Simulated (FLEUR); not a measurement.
# NaF (Villiaumite) (Fm-3m) in FLEUR: notebook, part 2 of 2

FLEUR MaX-R8.1 (later development tree). Earlier steps stand in the parts before.

## Step 6: Equation of state, LDA, 12.99 Å³/atom (volume scaled by 1.04)

Changes to inp.xml since step 5:

```diff
@@ -24,3 +24,3 @@
       <xi:include xmlns:xi="http://www.w3.org/2001/XInclude" href="sym.xml"> </xi:include>
-      <bulkLattice scale="1.0000000000">
+      <bulkLattice scale="1.0131594038">
          <bravaisMatrix>
```

Potentials or basis: all-electron, FLAPW.

The run is started by

```bash
inpgen -f crystal.txt -profile fastHighL
# inp.xml edited to the form shown
fleur_MPI
```

It took 32 s on 1 thread of Arm Neoverse V1, shared host; peak memory 0.05 GiB.

It converged, with:

```yaml
Free_energy: -7107.4047 eV
Band_gap_on_the_k_mesh: 5.75 eV, direct
Valence_electrons_inside_the_program's_atomic_spheres: Na 8.02; F 6.72 (radii Na 2.11, F 1.83 bohr)
```

## Step 7: Equation of state, LDA, 13.24 Å³/atom (volume scaled by 1.06)

Changes to inp.xml since step 6:

```diff
@@ -24,3 +24,3 @@
       <xi:include xmlns:xi="http://www.w3.org/2001/XInclude" href="sym.xml"> </xi:include>
-      <bulkLattice scale="1.0131594038">
+      <bulkLattice scale="1.0196128224">
          <bravaisMatrix>
```

The run is started by

```bash
inpgen -f crystal.txt -profile fastHighL
# inp.xml edited to the form shown
fleur_MPI
```

Run time: 33 s. Hardware: 1 thread of Arm Neoverse V1, shared host; peak memory 0.05 GiB.

The run converged. Its results:

```yaml
Free_energy: -7107.3855 eV
Band_gap_on_the_k_mesh: 5.65 eV, direct
Valence_electrons_inside_the_program's_atomic_spheres: Na 8.02; F 6.71 (radii Na 2.11, F 1.83 bohr)
```

## Step 8: Equation of state, LDA

Potentials or basis: all-electron, FLAPW.

This step only gathers the single runs of the series.

Results:

```
Equilibrium volume : 11.40 Å³/atom (rough: see the caveat)
Bulk modulus       : 60 GPa (rough)
```

Energy against volume, from the lowest point:
```
volume (Å³/atom)  energy (meV/atom)
          11.738               0.00
          11.988               3.41
          12.487              14.74
          12.987              30.93
          13.236              40.53
```

Caveat: the minimum lies near or beyond the end of the volumes run.

## Step 9: Band structure, LDA

Changes to inp.xml since step 7:

```diff
@@ -6,3 +6,3 @@
    <calculationSetup>
-      <cutoffs Kmax="4.64" Gmax="14.4" GmaxXC="14.4" numbands="0"/>
+      <cutoffs Kmax="4.5" Gmax="13.9" GmaxXC="13.9" numbands="0"/>
       <scfLoop itmax="60" minDistance="0.00001" maxIterBroyd="15" imix="Anderson" alpha="0.05" precondParam="0.0" spinf="2.0" sdNocoIR="T"/>
@@ -24,3 +24,3 @@
       <xi:include xmlns:xi="http://www.w3.org/2001/XInclude" href="sym.xml"> </xi:include>
-      <bulkLattice scale="1.0196128224">
+      <bulkLattice scale="1.0">
          <bravaisMatrix>
@@ -34,3 +34,3 @@
       <species name="Sodium (Na)" element="Na" atomicNumber="11">
-         <mtSphere radius="2.11" gridPoints="721" logIncrement="0.016"/>
+         <mtSphere radius="2.18" gridPoints="721" logIncrement="0.016"/>
          <atomicCutoffs lmax="9" lnonsphr="9"/>
@@ -49,3 +49,3 @@
       <species name="Fluorine (F)" element="F" atomicNumber="9">
-         <mtSphere radius="1.83" gridPoints="625" logIncrement="0.017"/>
+         <mtSphere radius="1.89" gridPoints="625" logIncrement="0.017"/>
          <atomicCutoffs lmax="8" lnonsphr="8"/>
```

The input, crystal.txt:

```
NaF
&input cartesian=F /
0.0000000000  2.3200000000  2.3200000000
2.3200000000  0.0000000000  2.3200000000
2.3200000000  2.3200000000  0.0000000000
1.8897261246
1.0 1.0 1.0

2
11 0.0000000000  0.0000000000  0.0000000000
9 0.5000000000  0.5000000000  0.5000000000

&kpt div1=10 div2=10 div3=10 gamma=T /
```

Changes to inp.xml (bands) since step 2:

```diff
@@ -7,8 +7,5 @@
       <cutoffs Kmax="4.5" Gmax="13.9" GmaxXC="13.9" numbands="0"/>
-      <scfLoop itmax="80" minDistance="0.0001" maxIterBroyd="30" imix="Anderson" alpha="0.05" precondParam="0.0" spinf="2.0" sdNocoIR="T"/>
-      <coreElectrons ctail="F" frcor="F" kcrel="0" coretail_lmax="0"/>
-      <xcFunctional name="LibXC" relativisticCorrections="F">
-         <LibXCName exchange="mgga_x_r2scan" correlation="mgga_c_r2scan"/>
-         <AuxGGA exchange="117" correlation="130"/>
-      </xcFunctional>
+      <scfLoop itmax="60" minDistance="0.00001" maxIterBroyd="15" imix="Anderson" alpha="0.05" precondParam="0.0" spinf="2.0" sdNocoIR="T"/>
+      <coreElectrons ctail="T" frcor="F" kcrel="0" coretail_lmax="0"/>
+      <xcFunctional name="vwn" relativisticCorrections="F"/>
       <magnetism jspins="1"/>
```

Potentials or basis: all-electron, FLAPW.

The run is started by

```bash
inpgen -f crystal.txt -profile fastHighL
# inp.xml edited to the form shown
fleur_MPI
fleur_MPI   # second run, on inp.xml (bands)
```

Log:

```text
Welcome to FLEUR        (www.flapw.de)
      MaX-Release 8.1          (www.max-centre.eu)

 ========== k-point set info ==========
 Selected k-point list: default-1
 k-point list type: mesh
 10 x 10 x 10
 Number of k points: 47

 ------------Calculation Setup---------------------------
 Number of MPI-tasks      :            1
 Number of PE/node        :            1
 Number of OMP-threads    :            1
 Most efficient MPI parallelization for:
           1          47
 Additional eigenvalue parallelization possible
 Number of basis functions:          344
 Approximate size of matrices (H+S) per k-point:         0.002 GB
 --------------------------------------------------------
 Iteration:     1   Distance:      15.79421993 me/bohr^3
 Iteration:     2   Distance:      13.37857231 me/bohr^3
 Iteration:     3   Distance:       4.44705341 me/bohr^3
 Iteration:     4   Distance:       5.41329766 me/bohr^3
 Iteration:     5   Distance:       1.31609951 me/bohr^3
 Iteration:     6   Distance:       0.19658089 me/bohr^3
 Iteration:     7   Distance:       0.07665286 me/bohr^3
 Iteration:     8   Distance:       0.07940205 me/bohr^3
 Iteration:     9   Distance:       0.01695286 me/bohr^3
 Iteration:    10   Distance:       0.00068485 me/bohr^3
 Iteration:    11   Distance:       0.00141708 me/bohr^3
 Iteration:    12   Distance:       0.00002418 me/bohr^3
 Iteration:    13   Distance:       0.00002426 me/bohr^3
 Iteration:    14   Distance:       0.00000194 me/bohr^3

 ********************************************************************
 Run finished successfully
 Stop message:
   all done
 ********************************************************************
```

output (bands):

```text
Welcome to FLEUR        (www.flapw.de)
      MaX-Release 8.1          (www.max-centre.eu)

 ========== k-point set info ==========
 Selected k-point list: path-1
 k-point list type: path
 Number of k points: 60

 ------------Calculation Setup---------------------------
 Number of MPI-tasks      :            1
 Number of PE/node        :            1
 Number of OMP-threads    :            1
 Most efficient MPI parallelization for:
           1           2           3           4           5           6          10          12          15          20          30          60
 Additional eigenvalue parallelization possible
 Number of basis functions:          341
 Approximate size of matrices (H+S) per k-point:         0.002 GB
 --------------------------------------------------------
 Fermi energy correction for insulators:
 No automatic correction of the Fermi energy has been performed.

 Note: Band structure data (together with different weights) is also stored in the banddos.hdf file.
       A convenient way of extracting and plotting the data from that file is by making use of the

 ********************************************************************
 Run finished successfully
 Stop message:
   Charge density postprocessing done.
 ********************************************************************
```

out.xml (last iteration):

```text
<iteration numberForCurrentRun="   14" overallNumber="   14">
         <energyParameters units="Htr">
            <atomicEP atomType="1" spin="1" branch="3s" branchLowest="-1.76" branchHighest="2.24" value="0.1458947149"/>
            <atomicEP atomType="1" spin="1" branch="2p" branchLowest="-9.99" branchHighest="-0.72" value="-0.7705245876"/>
            <atomicEP atomType="1" spin="1" branch="3d" branchLowest="-9.99" branchHighest="2.43" value="0.4031062297"/>
[... 86 lines left out ...]
               <electronNucleiInteractionDifferentMTs value="119.5506912546"/>
               <MadelungTerm value="-1.1911021580"/>
            </atomTypeDependentContributions>
            <tkbTimesEntropy value="0.0000000000"/>
            <freeEnergy value="-261.1935102225"/>
            <extrapolationTo0K value="-261.1935102225"/>
         </totalEnergy>
         <densityConvergence units="me/bohr^3">
            <chargeDensity spin="1" distance="0.0000019390"/>
         </densityConvergence>
      </iteration>
```

Wall time 27 s (1 thread of Arm Neoverse V1, shared host); peak memory 0.05 GiB.

Results:

* Free energy: -7107.4375 eV
* Band gap on the k mesh: 5.95 eV, direct
* Band gap along the path: 5.95 eV, direct
* Valence electrons inside the program's atomic spheres: Na 8.08; F 6.83 (radii Na 2.18, F 1.89 bohr)

Levels at the corners of the path, in eV from the valence-band top:
```tsv
point	band 5	band 6	band 7	band 8	band 9	band 10	band 11	band 12
Γ	-18.76	0.00	0.00	0.00	5.95	18.53	18.53	18.53
X	-18.50	-1.32	-0.42	-0.42	12.73	12.85	13.23	19.28
W	-18.16	-0.91	-0.91	-0.59	12.79	12.79	14.81	16.48
K	-18.17	-1.10	-0.86	-0.38	12.40	12.80	14.32	18.95
Γ	-18.76	0.00	0.00	0.00	5.95	18.53	18.53	18.53
L	-17.85	-1.64	-0.26	-0.26	10.37	12.08	19.64	19.64
U	-18.17	-1.10	-0.86	-0.38	12.40	12.80	14.32	18.95
W	-18.16	-0.91	-0.91	-0.59	12.79	12.79	14.81	16.48
L	-17.85	-1.64	-0.26	-0.26	10.37	12.08	19.64	19.64
K	-18.17	-1.10	-0.86	-0.38	12.40	12.80	14.32	18.95
U	-18.17	-1.10	-0.86	-0.38	12.40	12.80	14.32	18.95
X	-18.50	-1.32	-0.42	-0.42	12.73	12.85	13.23	19.28
```

Core levels (eV from the Fermi level):
```csv
atom,levels
1 Na,1s1/2 -1018.0
2 F,1s1/2 -646.1
```

## Step 10: Overview

| task | level | gmax | muffin-tin radii | max iterations | mixing factor | mixer | kmax | gap on the mesh (eV) |
| --- | --- | --- | --- | --- | --- | --- | --- | --- |
| band structure | r2SCAN | 13.9 1/bohr | Na 2.18, F 1.89 bohr | 80 | 0.05 | Anderson | 4.5 1/bohr | 7.11 |
| equation of state | LDA | 14.4 1/bohr | Na 2.11, F 1.83 bohr | - | - | - | 4.64 1/bohr | - |
| band structure | LDA | 13.9 1/bohr | Na 2.18, F 1.89 bohr | 60 | 0.05 | Anderson | 4.5 1/bohr | 5.95 |

Alike in all rows: potentials or basis all-electron, FLAPW; no spin polarisation; cell as given; k mesh 10 × 10 × 10; smearing fermi-dirac 0.05 eV.

Caveats: the meta-GGA is that of a development version, with a GGA for the radial functions and cores and without core tails (some runs); the minimum lies near or beyond the end of the volumes run (some runs).

Compare energies only between runs with the same functional and basis.
